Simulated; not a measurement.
**Mg: other elements on the same sites**

Level of theory: DFT r2SCAN, scalar-relativistic, plane waves, PAW. Settings: 500 eV cutoff, 16×16×16 k-mesh, Gaussian smearing of 0.10 eV, no spin polarisation.

The relaxed crystal:

```
CELL_PARAMETERS angstrom
-1.82049 1.82049 1.70281
1.82049 -1.82049 1.70281
1.82049 1.82049 -1.70281
ATOMIC_POSITIONS crystal
Mg 0.00000 0.00000 0.00000
```

Each substitution replaces an element on all its sites; cell and atoms are then relaxed within the symmetry of the start. The crystals needn't be the stable forms of their compositions. Lengths are those of the primitive cell. Mesh and smearing follow each crystal's size and gap, and collinear spin was kept, from parallel moments, in Ni alone; the others ran without spin polarisation.

With moments and this functional the run may sit in a state above the lowest one. Spin-orbit coupling is left out, which matters for the bands and energies of heavy elements.

Problem. Give the relaxed structure after Mg→Ba.

Solution.
```
CELL_PARAMETERS angstrom
-2.53798 2.53798 2.53458
2.53798 -2.53798 2.53458
2.53798 2.53798 -2.53458
ATOMIC_POSITIONS crystal
Ba 0.00000 0.00000 0.00000
```
The structure is cubic, space group Im-3m (No. 229). Conventional cell: a = 5.074 Å, b = 5.074 Å, c = 5.074 Å, α = 90.00°, β = 90.00°, γ = 90.00°. Ba (site symmetry m-3m) is surrounded by 8 Ba at 4.39 Å.

Problem. Give the relaxed structure after Mg→Al.

Solution.
```
CELL_PARAMETERS angstrom
-1.71559 1.71559 1.38965
1.71559 -1.71559 1.38965
1.71559 1.71559 -1.38965
ATOMIC_POSITIONS crystal
Al 0.00000 0.00000 0.00000
```
It takes space group I4/mmm (No. 139, tetragonal). The conventional cell has a = 3.431 Å, b = 3.431 Å, c = 2.779 Å, α = 90.00°, β = 90.00°, γ = 90.00°. Around Al (site symmetry 4/mmm) lie 10 Al at 2.78 to 2.80 Å.

Cost: 7 of the runs behind this (r2SCAN cell relaxation) needed 25 s to 4.3 min of wall time each (median 58 s), on one thread (processor not recorded). Launch command of the longest: `dft run input.yaml --threads 1 --pin off --max-ram 1331MiB --backend cpu --events-out ev --progress --plain --runs-dir out`. The program was a development build.
